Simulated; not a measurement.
**AgSnSe2: what symmetry allows forces and stress to be**

```xyz
4
Lattice="1.8966 1.0950 6.6885 -1.8966 1.0950 6.6885 0.0000 -2.1900 6.6885" Properties=species:S:1:pos:R:3 pbc="T T T"
Ag    0.0000    0.0000    0.0000
Sn    0.0000    0.0000   10.0327
Se    0.0000    0.0000   14.8580
Se    0.0000    0.0000    5.2074
```

All numbers below come from DFT PBEsol, scalar-relativistic, plane waves, PAW.

Settings: cutoff 420 eV, Γ-centred mesh 12×12×12 on the computed 4-atom cell, Gaussian smearing of 0.10 eV; no spin polarisation.

This distorted cell has space group R-3m, with 12 operations.

Q: Without a calculation: in which directions can each atom feel a force?

A: A force must be left unchanged by every operation that keeps its atom in place, so it lies in the space that those operations leave fixed. Atoms that the group maps onto each other feel forces of one size.
| atom | site symmetry | operations at the site | equivalent to atom | allowed force (Cartesian) |
| --- | --- | --- | --- | --- |
| Ag1 | -3m | 12 | 1 | none |
| Sn2 | -3m | 12 | 2 | none |
| Se3 | 3m | 6 | 3 | along (0.00, 0.00, 1.00) |
| Se4 | 3m | 6 | 3 | along (0.00, 0.00, 1.00) |

That leaves 1 independent force component of 12. A relaxation in this cell that keeps the symmetry moves the atoms in these directions alone.

Q: And the stress tensor?

A: It must be invariant under the point group, which leaves 2 independent components: yz, xz, xy vanish; xx = yy.

Q: Do the computed values obey this?

A: Yes. Forces (eV/Å):
```
Ag1  0.000  0.000  0.000
Sn2  0.000  0.000  0.000
Se3  0.000  0.000  1.026
Se4  0.000  0.000 -1.026
```

Stress (GPa, compression positive, xx yy zz yz xz xy): 7.95 7.95 1.34 0.00 0.00 0.00. The program imposes the same operations on density, forces and stress, so this confirms the analysis and is no independent test of the calculation.

Spin polarisation was left out, and a magnetic state may lie lower.

Run time: the PBEsol single point behind this (4 atoms in its input) took 66 s (wall time) on one thread (processor not recorded). The command was `dft run input.yaml --threads 1 --pin off --max-ram 1331MiB --backend cpu --events-out ev --progress --plain --runs-dir out`. The program was a development build.
